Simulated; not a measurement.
# Sn2Ir (Fm-3m): a series of runs

One crystal, Sn2Ir, is run at these levels: revPBE+D4, BLYP+D3(BJ), BLYP+D4, PBE; tasks: relaxation of cell and atoms, single point.

Program: an electronic-structure code. These are calculated values, not measurements. Logs are shortened: lines on timing, memory, paths and dates and some standing lists are left out, and cuts for length are marked.

### 1 Starting point

The structure is cubic, space group Fm-3m (No. 225). Conventional cell: a = 6.338 Å, b = 6.338 Å, c = 6.338 Å, α = 90.00°, β = 90.00°, γ = 90.00°. Ir (site symmetry m-3m) is surrounded by 8 Sn at 2.74 Å. Sn (site symmetry -43m) is surrounded by 4 Ir at 2.74 Å.

### 2 Relaxation of cell and atoms, revPBE+D4

input.yaml

```yaml
crystal:
  lattice:
    - [0.0, 3.169, 3.169]
    - [3.169, 0.0, 3.169]
    - [3.169, 3.169, 0.0]
  atoms:
    - { symbol: Ir, position: [0.0, 0.0, 0.0] }
    - { symbol: Sn, position: [0.75, 0.75, 0.75] }
    - { symbol: Sn, position: [0.25, 0.25, 0.25] }
hamiltonian:
  xc: revpbe
  pseudopotentials: { kind: paw }
  dispersion: d4
kpoints:
  mp_grid: { grid: [7, 7, 7] }
scf:
  occupations: { method: fermi_dirac, width: 0.05 }
output:
  forces: true
  stress: true
  eigenvalues: true
relax:
  f_tol: 0.01
  max_steps: 40
  cell: { stress_tol: 0.05 }
```

Potentials or basis: built-in PAW.

On the command line:

```console
> dft run input.yaml --threads 2 --pin off --max-ram 5632MiB --backend cpu --events-out ev --progress --plain --runs-dir out
```

Output:

```text
Warning: RAYON_NUM_THREADS=2 ignored (pool sized by the plan → 2); use --threads N
Engine: dft, x86_64-unknown-linux-gnu
Pseudopotentials: kind: paw
Pseudopotential: Ir, paw, valence charge 17, recommended cutoff 420 eV (normal), Ir.paw
Pseudopotential: Sn, paw, valence charge 14, recommended cutoff 420 eV (normal), Sn.paw
Functional definition: revPBE
  parameter kappa = 1.245
  parameter beta = 0.06672455060314922
  exchange = pbe_x(kappa = kappa, mu = beta*pi^2/3)
  correlation = pbe_c(beta = beta)
Crystal: 3 atoms, lattice volume = 63.650 Å³
Basis set: ecut = 420 eV, 1243 PW (Γ), exchange–correlation on 60×60×60 points (8 copies of the dense FFT grid, shifted against one another)
Bands: 27, of which v1, the nominal top of the filled ones, is band 23 counted from 1 (22 counted from 0)
Symmetry: 48 space group operations
Space group: Fm-3m (ITA 225), of the structure as read, at distance tolerance 4.0e-5 Å
k-points: 20 of 343
Non-local potential: Ir, projectors of the file, l = 0: 3, l = 1: 2, l = 2: 2, l = 3: 1
Non-local potential: Sn, projectors of the file, l = 0: 2, l = 1: 2, l = 2: 2, l = 3: 2
PAW form: soft (Blöchl's): semilocal exchange-correlation on the pseudo side does not see the compensation charge
PAW frozen core: Ir, regenerated for the run's functional, and the local potential with it (the file was generated under x = pbe(κ = 0.804, μ = 0.2195149727645171), c = pbe(β = 0.06672455060314922))
PAW frozen core: Sn, regenerated for the run's functional, and the local potential with it (the file was generated under x = pbe(κ = 0.804, μ = 0.2195149727645171), c = pbe(β = 0.06672455060314922))
PAW one-centre angular grid: Ir, 590 points (default); XC on 64 Gauss nodes
PAW one-centre angular grid: Sn, 590 points (default); XC on 64 Gauss nodes
Initial density: superposition of atomic densities (neutral atoms: chi_scale 0, normalization atom), corrected by the library's trained network
Initial wavefunctions: pseudopotential atomic-orbital guess
Functional: x = revpbe(κ = 1.245, μ = 0.2195149727645171), c = pbe(β = 0.06672455060314922)
SCF iter   1: F=—  HF=-24008.845148 eV  |F-HF|=—  |Δ(HF+E_count)|=         —  Δρ=3.80e-3  dr2=1.28e-2  ethr=1.77e-3  ⟨swp⟩=6.2  Hψ=2328  notcnv=0
preconditioner: auto → none  [insulator: Δε(μ)=0.179 eV  Ē_g=17.093 eV  σ=0.050 eV  W_gap=0.67  n_scr=14 (ndim 8)  ℏωp=28.3 eV  f_vac=0.036  D(μ)=0.72/eV (n_scr^D=0)  ε∞_Penn≈3.7]
SCF iter   2: F=—  HF=-24008.847346 eV  |F-HF|=—  |Δ(HF+E_count)|=   2.20e-3  Δρ=4.50e-3  dr2=2.34e-2  ethr=2.85e-5  ⟨swp⟩=2.2  Hψ=1155  notcnv=0  defer=5
SCF iter   3: F=—  HF=-24008.843110 eV  |F-HF|=—  |Δ(HF+E_count)|=   4.24e-3  Δρ=6.72e-4  dr2=1.89e-4  ethr=2.85e-5  ⟨swp⟩=2.0  Hψ=750  notcnv=0  defer=5
SCF iter   4: F=—  HF=-24008.843222 eV  |F-HF|=—  |Δ(HF+E_count)|=   1.12e-4  Δρ=2.12e-4  dr2=8.74e-6  ethr=4.19e-7  ⟨swp⟩=2.0  Hψ=699  notcnv=0  defer=5
SCF iter   5: F=—  HF=-24008.843259 eV  |F-HF|=—  |Δ(HF+E_count)|=   3.69e-5  Δρ=2.50e-5  dr2=1.71e-7  ethr=1.94e-8  ⟨swp⟩=3.0  Hψ=1061  notcnv=0  defer=5
SCF iter   6: F=-24008.843260 eV  HF=-24008.843260 eV  |F-HF|=1.10e-8  |Δ(HF+E_count)|=   1.15e-6  Δρ=8.72e-6  dr2=3.16e-8  ethr=2.22e-10  ⟨swp⟩=7.0  Hψ=2358  notcnv=0
SCF 1 converged in 6 iterations: F = -24008.843260 eV  dr2 = 3.16e-8
relax step   1: F+E_penalty+E_count = -24008.84326021 eV  Δ(F+E_penalty+E_count) = +0.000e0 eV  max|allowed force component| = 1.542e-17 eV/Å  Δτ_max = 0.0000 Å  P = +0.194 GPa  Ω = 63.650 Å³  (6 SCF iters, dr2 threshold 1.00e-7 eV, accepted)
Crystal: 3 atoms, lattice volume = 63.928 Å³
Initial density: handed on by an earlier stage of this run
Initial wavefunctions: those handed on with the density
iter 1 solved again at ethr=1.14e-7 eV; its pass at ethr=3.10e-3 eV (dr2=5.13e-5 eV) is discarded
SCF iter   1: F=—  HF=-24008.842945 eV  |F-HF|=—  |Δ(HF+E_count)|=         —  Δρ=2.03e-4  dr2=4.04e-5  ethr=1.14e-7  ⟨swp⟩=3.0  Hψ=2712  notcnv=0
preconditioner: auto → none  [insulator: Δε(μ)=0.164 eV  Ē_g=17.060 eV  σ=0.050 eV  W_gap=0.62  n_scr=14 (ndim 8)  ℏωp=28.2 eV  f_vac=0.037  D(μ)=0.79/eV (n_scr^D=0)  ε∞_Penn≈3.7]
SCF iter   2: F=—  HF=-24008.842952 eV  |F-HF|=—  |Δ(HF+E_count)|=   7.50e-6  Δρ=2.17e-4  dr2=4.18e-5  ethr=8.98e-8  ⟨swp⟩=2.0  Hψ=704  notcnv=0
SCF iter   3: F=—  HF=-24008.842947 eV  |F-HF|=—  |Δ(HF+E_count)|=   5.20e-6  Δρ=8.87e-5  dr2=8.59e-6  ethr=8.98e-8  ⟨swp⟩=2.0  Hψ=667  notcnv=0
SCF iter   4: F=—  HF=-24008.842947 eV  |F-HF|=—  |Δ(HF+E_count)|=   1.66e-8  Δρ=3.23e-5  dr2=1.06e-6  ethr=1.91e-8  ⟨swp⟩=1.9  Hψ=607  notcnv=0
SCF iter   5: F=-24008.842947 eV  HF=-24008.842947 eV  |F-HF|=4.31e-9  |Δ(HF+E_count)|=   2.00e-7  Δρ=6.25e-6  dr2=3.40e-8  ethr=2.08e-10  ⟨swp⟩=3.6  Hψ=2083  notcnv=0
SCF 2 converged in 5 iterations: F = -24008.842947 eV  dr2 = 3.40e-8
relax step   2: F+E_penalty+E_count = -24008.84294723 eV  Δ(F+E_penalty+E_count) = +3.130e-4 eV  max|allowed force component| = 5.705e-17 eV/Å  Δτ_max = 0.0000 Å  P = -0.362 GPa  Ω = 63.928 Å³  energy of the carried Pulay correction = -1.645e-4 eV  (5 SCF iters, dr2 threshold 9.38e-8 eV, rejected (line search))
Crystal: 3 atoms, lattice volume = 63.746 Å³
iter 1 solved again at ethr=4.51e-8 eV; its pass at ethr=3.10e-3 eV (dr2=2.03e-5 eV) is discarded
SCF iter   1: F=—  HF=-24008.843251 eV  |F-HF|=—  |Δ(HF+E_count)|=         —  Δρ=1.28e-4  dr2=1.60e-5  ethr=4.51e-8  ⟨swp⟩=3.0  Hψ=2711  notcnv=0
preconditioner: auto → none  [insulator: Δε(μ)=0.174 eV  Ē_g=17.075 eV  σ=0.050 eV  W_gap=0.65  n_scr=14 (ndim 8)  ℏωp=28.3 eV  f_vac=0.036  D(μ)=0.76/eV (n_scr^D=0)  ε∞_Penn≈3.7]
SCF iter   2: F=—  HF=-24008.843256 eV  |F-HF|=—  |Δ(HF+E_count)|=   4.62e-6  Δρ=1.35e-4  dr2=1.56e-5  ethr=3.55e-8  ⟨swp⟩=2.0  Hψ=704  notcnv=0
SCF iter   3: F=—  HF=-24008.843263 eV  |F-HF|=—  |Δ(HF+E_count)|=   7.71e-6  Δρ=5.66e-5  dr2=3.61e-6  ethr=3.47e-8  ⟨swp⟩=2.0  Hψ=668  notcnv=0
SCF iter   4: F=—  HF=-24008.843261 eV  |F-HF|=—  |Δ(HF+E_count)|=   2.64e-6  Δρ=2.25e-5  dr2=5.53e-7  ethr=8.02e-9  ⟨swp⟩=1.8  Hψ=563  notcnv=0
SCF iter   5: F=—  HF=-24008.843261 eV  |F-HF|=—  |Δ(HF+E_count)|=   3.33e-8  Δρ=4.67e-6  dr2=1.96e-8  ethr=1.23e-9  ⟨swp⟩=2.0  Hψ=670  notcnv=0
SCF iter   6: F=—  HF=-24008.843261 eV  |F-HF|=—  |Δ(HF+E_count)|=   6.51e-9  Δρ=5.13e-7  dr2=3.00e-10  ethr=4.35e-11  ⟨swp⟩=2.0  Hψ=688  notcnv=0
SCF iter   7: F=-24008.843261 eV  HF=-24008.843261 eV  |F-HF|=7.28e-12  |Δ(HF+E_count)|=  4.95e-10  Δρ=6.01e-8  dr2=3.33e-12  ethr=1.00e-12  ⟨swp⟩=5.0  Hψ=2648  notcnv=0
SCF 3 converged in 7 iterations: F = -24008.843261 eV  dr2 = 3.33e-12
relax step   3: F+E_penalty+E_count = -24008.84326090 eV  Δ(F+E_penalty+E_count) = -6.885e-7 eV  max|allowed force component| = 1.426e-16 eV/Å  Δτ_max = 0.0000 Å  P = -0.001 GPa  Ω = 63.746 Å³  energy of the carried Pulay correction = -5.721e-5 eV  (7 SCF iters, accepted)
Initial wavefunctions: pseudopotential atomic-orbital guess (no wavefunctions were taken with the density)
iter 1 solved again at ethr=1.12e-8 eV; its pass at ethr=3.10e-3 eV (dr2=5.04e-6 eV) is discarded
SCF iter   1: F=—  HF=-24008.843311 eV  |F-HF|=—  |Δ(HF+E_count)|=         —  Δρ=3.42e-6  dr2=1.19e-9  ethr=1.12e-8  ⟨swp⟩=4.0  Hψ=4081  notcnv=0
SCF iter   2: F=—  HF=-24008.843314 eV  |F-HF|=—  |Δ(HF+E_count)|=   3.08e-6  Δρ=1.61e-6  dr2=2.93e-10  ethr=2.64e-12  ⟨swp⟩=3.0  Hψ=1110  notcnv=0
SCF iter   3: F=—  HF=-24008.843314 eV  |F-HF|=—  |Δ(HF+E_count)|=  4.95e-10  Δρ=6.58e-7  dr2=3.92e-10  ethr=1.00e-12  ⟨swp⟩=2.0  Hψ=705  notcnv=0
SCF iter   4: F=—  HF=-24008.843314 eV  |F-HF|=—  |Δ(HF+E_count)|=  4.37e-11  Δρ=3.25e-7  dr2=6.82e-11  ethr=1.00e-12  ⟨swp⟩=2.0  Hψ=666  notcnv=0
SCF iter   5: F=-24008.843314 eV  HF=-24008.843314 eV  |F-HF|=3.64e-12  |Δ(HF+E_count)|=  1.46e-11  Δρ=9.13e-8  dr2=3.02e-12  ethr=1.00e-12  ⟨swp⟩=6.3  Hψ=2323  notcnv=0
SCF 4 converged in 5 iterations: F = -24008.843314 eV  dr2 = 3.02e-12
relax step   4: F+E_penalty+E_count = -24008.84331385 eV  Δ(F+E_penalty+E_count) = -5.295e-5 eV  max|allowed force component| = 1.149e-16 eV/Å  Δτ_max = 0.0000 Å  P = -0.002 GPa  Ω = 63.746 Å³  stress off target by 1.88e-3 GPa  SCF on the basis re-selected at this cell (its energy is not comparable with the rows above)  (5 SCF iters)
basis re-selected at this cell: Δ(F+E_penalty+E_count) = -5.295e-5 eV, ΔP = -0.001 GPa vs the last step (what re-selecting the basis moved, of the pressure what is left beyond the Pulay correction that the steps carried, after the strain that the cell walked since its last selection, with what the two solves' SCF thresholds leave and, on support functions, any second-order correction that the steps lacked; it is no measure of the basis error at this ecutwfc). This SCF's stress stands 1.88e-3 GPa from its target on what of the cell is left free (relax.cell.stress_tol is 5.00e-2 GPa) and its largest allowed force component is 1.15e-16 eV/Å (relax.f_tol is 1.00e-2 eV/Å): within both
SCF converged after 5 iterations
Free energy (F): -24008.843314 eV
Harris-Foulkes:  -24008.843314 eV  (|F-HF|=3.64e-12)
Internal energy: -24008.836134 eV  (E = F + TS)
E sigma→0 (E₀):  -24008.839724 eV
Entropy (-TS):   -0.007180 eV (-2.393 meV/atom)
Fermi energy:    14.871426 eV
--- Per-component energies (eV) ---
  E_band       = -299.873284
  E_kinetic    = 1002.257783
  E_local      = -3258.148830  (includes V_loc(G=0)·N_el)
  E_nonlocal   = 9.133258
  E_hartree    = 1696.377641
  E_xc         = -1034.163887
  E_vxc        = -491.971855  (∫ρ·V_xc dr)
  E_paw        = -17524.791724  (= ΣΔE_a)
  E_vpaw       = -953.898927  (= ΣTr[D̂ρ^β])
  E_aug_tail   = 0.000067  (compensation charges beyond the density's cutoff)
  E_ewald      = -4896.892081
  E_disp       = -2.623202  (pairwise vdW)
  E_core_change = 0.014841  (= ΣΔE_core)
  E_smearing   = -0.007180  (= −TS)
  E_closure    = 0.000000  (closes the sum)
  Σ components = -24008.843314   (vs F -24008.843314, Δ=0.00e0)
--- Forces (eV/Å), atoms counted from 1 ---
  atom   1  Ir     0.00000000     0.00000000    -0.00000000
  atom   2  Sn    -0.00000000    -0.00000000    -0.00000000
  atom   3  Sn     0.00000000     0.00000000     0.00000000
  max |Σ_I F_I| component: 1.85e-17 eV/Å
--- Stress (GPa, compression-positive) ---
       -0.001880       0.000000       0.000000
        0.000000      -0.001880       0.000000
        0.000000       0.000000      -0.001880
  P = ⅓ Tr σ = -0.0019 GPa (-0.019 kbar)
--- Band table (eV; the first three rows and the last of 20) ---
  k-point 0: bands = ["-76.6305", "-33.5901", "-33.5901", "-33.5901", "-6.7196", "-6.7196", "-6.6026", "-6.6026", "-6.6026", "-6.4450", "-6.4450", "-6.4450", "-6.3116", "-6.3116", "3.3454", "10.4766", "10.4766", "10.4766", "12.7099", "12.7099", "12.7485", "18.4919", "18.4919", "18.4919", "18.8210", "18.8210", "18.8210"]
  k-point 1: bands = ["-76.6305", "-33.5903", "-33.5901", "-33.5901", "-6.6997", "-6.6997", "-6.6005", "-6.5946", "-6.5946", "-6.4524", "-6.4524", "-6.4498", "-6.3325", "-6.3325", "3.5977", "9.6460", "10.6026", "10.6026", "12.6228", "12.6228", "13.6749", "16.0008", "17.3757", "17.3757", "18.6514", "19.0577", "19.0577"]
  k-point 2: bands = ["-76.6305", "-33.5909", "-33.5901", "-33.5901", "-6.6440", "-6.6440", "-6.5873", "-6.5722", "-6.5722", "-6.4732", "-6.4732", "-6.4694", "-6.3905", "-6.3905", "4.3257", "8.3567", "10.8825", "10.8825", "12.5417", "12.5417", "13.3978", "15.4064", "16.0367", "16.0367", "17.9297", "19.0673", "19.0673"]
  k-point 19: bands = ["-76.6305", "-33.5911", "-33.5909", "-33.5903", "-6.6278", "-6.6168", "-6.5912", "-6.5605", "-6.5221", "-6.5156", "-6.4916", "-6.4686", "-6.4254", "-6.4040", "7.0163", "7.1086", "9.3357", "10.3020", "12.1543", "12.1623", "12.6825", "13.0307", "14.0536", "17.5503", "18.9197", "20.2440", "21.4626"]
--- Relaxed structure (3 steps of the walk, 2 accepted, 1 SCFs on fresh bases) ---
  F+E_penalty+E_count = -24008.84331385 eV   max|allowed force component| = 1.149e-16 eV/Å   (the final SCF, on the basis selected at the relaxed cell)
  cell:  # Å, volume = 63.7463 Å³
    - [4.458450528783641e-35, 3.170601139114704, 3.170601139114704]
    - [3.170601139114704, -2.5476860164477947e-35, 3.170601139114704]
    - [3.170601139114704, 3.170601139114704, 1.9107645123358462e-35]
  atoms:
    - { symbol: Ir, position: [-2.0574551380754034e-36, 1.7409235783714954e-36, 3.534602416693642e-36] }
    - { symbol: Sn, position: [0.7500000000000001, 0.7500000000000001, 0.7500000000000001] }
    - { symbol: Sn, position: [0.25, 0.25, 0.25] }
```

It took 3 s on 2 threads of Intel Xeon 6975P-C (Granite Rapids), shared host; peak memory 0.43 GiB.

What came out:

```
Free energy                            : -24008.8433 eV
Relaxed volume                         : 21.25 Å³/atom
Relaxed cell                           : a = 4.484 Å, b = 4.484 Å, c = 4.484 Å, α = 60.00°, β = 60.00°, γ = 60.00°
Space group after relaxing (to 0.05 Å) : Fm-3m (No. 225)
Energy gained by relaxing              : 0.0 meV/atom
Ionic steps                            : 3
Pressure after relaxing                : 0.0 GPa
Band gap on the k mesh                 : none (metal or under the smearing width)
```

Final structure:
```yaml
crystal:
  lattice:
    - [0.00000, 3.17060, 3.17060]
    - [3.17060, 0.00000, 3.17060]
    - [3.17060, 3.17060, 0.00000]
  atoms:
    - { symbol: Ir, position: [0.00000, 0.00000, 0.00000] }
    - { symbol: Sn, position: [0.75000, 0.75000, 0.75000] }
    - { symbol: Sn, position: [0.25000, 0.25000, 0.25000] }
```

Levels at points of the mesh, in eV from the Fermi level:
| k point | band 20 | band 21 | band 22 | band 23 | band 24 | band 25 | band 26 | band 27 |
| --- | --- | --- | --- | --- | --- | --- | --- | --- |
| (0.00, 0.00, 0.00) | -2.16 | -2.12 | 3.62 | 3.62 | 3.62 | 3.95 | 3.95 | 3.95 |

Caveat: the plane-wave basis is chosen anew once the cell has moved, so the energies of steps on either side of that aren't comparable; pairwise dispersion overbinds metals, which lowers pressure and volume; the PAW data sets come from PBE, with cores solved anew for the run's functional, which leaves a small shift of forces and pressure.

### 3 Relaxation of cell and atoms, BLYP+D3(BJ)

input.yaml: that of step 2 with these lines changed.

```diff
@@ -10,5 +10,5 @@
 hamiltonian:
-  xc: revpbe
+  xc: blyp
   pseudopotentials: { kind: paw }
-  dispersion: d4
+  dispersion: d3bj
 kpoints:
```

Potentials or basis: built-in PAW.

On the command line:

```console
> dft run input.yaml --threads 2 --pin off --max-ram 5632MiB --backend cpu --events-out ev --progress --plain --runs-dir out
```

Wall time 3.4 s (2 threads of Intel Xeon 6975P-C (Granite Rapids), shared host); peak memory 0.44 GiB.

The run converged. Its results:

| Quantity | Value |
| --- | --- |
| Free energy | -24045.8136 eV |
| Relaxed volume | 21.81 Å³/atom |
| Relaxed cell | a = 4.523 Å, b = 4.523 Å, c = 4.523 Å, α = 60.00°, β = 60.00°, γ = 60.00° |
| Space group after relaxing (to 0.05 Å) | Fm-3m (No. 225) |
| Energy gained by relaxing | 5.7 meV/atom |
| Ionic steps | 4 |
| Pressure after relaxing | 0.0 GPa |
| Band gap on the k mesh | none (metal or under the smearing width) |

Step by step:
| step | energy change (eV) | largest force (eV/Å) | volume (Å³) |
| --- | --- | --- | --- |
| 1 | 0.0000 | 0.0000 | 63.65 |
| 2 | -0.0162 | 0.0000 | 65.55 |
| 3 | -0.0163 | 0.0000 | 65.43 |
| 4 | -0.0171 | 0.0000 | 65.43 |

Final structure:
```xyz
3
Lattice="0.0000 3.1983 3.1983 3.1983 0.0000 3.1983 3.1983 3.1983 0.0000" Properties=species:S:1:pos:R:3 pbc="T T T"
Ir    0.0000    0.0000    0.0000
Sn    4.7975    4.7975    4.7975
Sn    1.5992    1.5992    1.5992
```

Levels at points of the mesh, in eV from the Fermi level:
```tsv
k point	band 19	band 20	band 21	band 22	band 23	band 24	band 25	band 26
(0.00, 0.00, 0.00)	-2.53	-1.99	-1.99	3.61	3.61	3.61	3.89	3.89
```

Caveat: the plane-wave basis is chosen anew once the cell has moved, so the energies of steps on either side of that aren't comparable; pairwise dispersion overbinds metals, which lowers pressure and volume; the PAW data sets come from PBE, with cores solved anew for the run's functional, which leaves a small shift of forces and pressure. Zero-point motion and thermal expansion aren't in these numbers.

### 4 Relaxation of cell and atoms, BLYP+D4

input.yaml: that of step 3 with these lines changed.

```diff
@@ -12,3 +12,3 @@
   pseudopotentials: { kind: paw }
-  dispersion: d3bj
+  dispersion: d4
 kpoints:
```

On the command line:

```console
> dft run input.yaml --threads 2 --pin off --max-ram 5632MiB --backend cpu --events-out ev --progress --plain --runs-dir out
```

Run time: 3.8 s. Hardware: 2 threads of Intel Xeon 6975P-C (Granite Rapids), shared host; peak memory 0.44 GiB.

The run converged. Its results:

* Free energy: -24045.5536 eV
* Relaxed volume: 22.02 Å³/atom
* Relaxed cell: a = 4.537 Å, b = 4.537 Å, c = 4.537 Å, α = 60.00°, β = 60.00°, γ = 60.00°
* Space group after relaxing (to 0.05 Å): Fm-3m (No. 225)
* Energy gained by relaxing: 10.1 meV/atom
* Ionic steps: 4
* Pressure after relaxing: 0.0 GPa
* Band gap on the k mesh: none (metal or under the smearing width)

The path:
| step | energy change (eV) | largest force (eV/Å) | volume (Å³) |
| --- | --- | --- | --- |
| 1 | 0.0000 | 0.0000 | 63.65 |
| 2 | -0.0291 | 0.0000 | 66.25 |
| 3 | -0.0294 | 0.0000 | 66.05 |
| 4 | -0.0304 | 0.0000 | 66.05 |

Final structure:
```cif
data_structure
_symmetry_space_group_name_H-M 'P 1'
_symmetry_Int_Tables_number 1
_cell_length_a 4.5373
_cell_length_b 4.5373
_cell_length_c 4.5373
_cell_angle_alpha 60.000
_cell_angle_beta 60.000
_cell_angle_gamma 60.000
_cell_volume 66.05
loop_
_atom_site_label
_atom_site_type_symbol
_atom_site_fract_x
_atom_site_fract_y
_atom_site_fract_z
_atom_site_occupancy
Ir1 Ir 0.00000 0.00000 0.00000 1
Sn1 Sn 0.75000 0.75000 0.75000 1
Sn2 Sn 0.25000 0.25000 0.25000 1
```

Levels at points of the mesh, in eV from the Fermi level:
```csv
k point,band 20,band 21,band 22,band 23,band 24,band 25
"(0.00, 0.00, 0.00)",-1.95,-1.95,3.59,3.59,3.59,3.86
```

Caveat: the plane-wave basis is chosen anew once the cell has moved, so the energies of steps on either side of that aren't comparable; pairwise dispersion overbinds metals, which lowers pressure and volume; the PAW data sets come from PBE, with cores solved anew for the run's functional, which leaves a small shift of forces and pressure. The run has no spin-orbit coupling, so splittings on Ir are missing.

### 5 Single point, PBE

input.yaml

```yaml
crystal:
  lattice:
    - [0.0, 3.169, 3.169]
    - [3.169, 0.0, 3.169]
    - [3.169, 3.169, 0.0]
  atoms:
    - { symbol: Ir, position: [0.0, 0.0, 0.0] }
    - { symbol: Sn, position: [0.75, 0.75, 0.75] }
    - { symbol: Sn, position: [0.25, 0.25, 0.25] }
hamiltonian:
  xc: pbe
  pseudopotentials: { kind: paw }
kpoints:
  mp_grid: { grid: [7, 7, 7] }
scf:
  occupations: { method: gaussian, width: 0.027 }
output:
  forces: true
  stress: true
  eigenvalues: true
  write_density: true
  write_potential: true
  elf: true
  volumetric_format: npy
```

On the command line:

```console
> dft run input.yaml --threads 2 --pin off --max-ram 5632MiB --backend cpu --events-out ev --progress --plain --runs-dir out
```

Wall time 0.91 s (2 threads of Intel Xeon 6975P-C (Granite Rapids), shared host); peak memory 0.41 GiB.

It converged, with:

```
Free energy            : -23984.5000 eV
Pressure               : 5.2 GPa
Band gap on the k mesh : none (metal or under the smearing width)
```

Levels at points of the mesh, in eV from the Fermi level:
| k point | band 19 | band 20 | band 21 | band 22 | band 23 | band 24 | band 25 | band 26 | band 27 |
| --- | --- | --- | --- | --- | --- | --- | --- | --- | --- |
| (0.00, 0.00, 0.00) | -2.15 | -2.13 | -2.13 | 3.64 | 3.64 | 3.64 | 3.97 | 3.97 | 3.97 |

Spin-orbit coupling is left out, which matters for the levels of Ir.

[end of part 1 of 2]
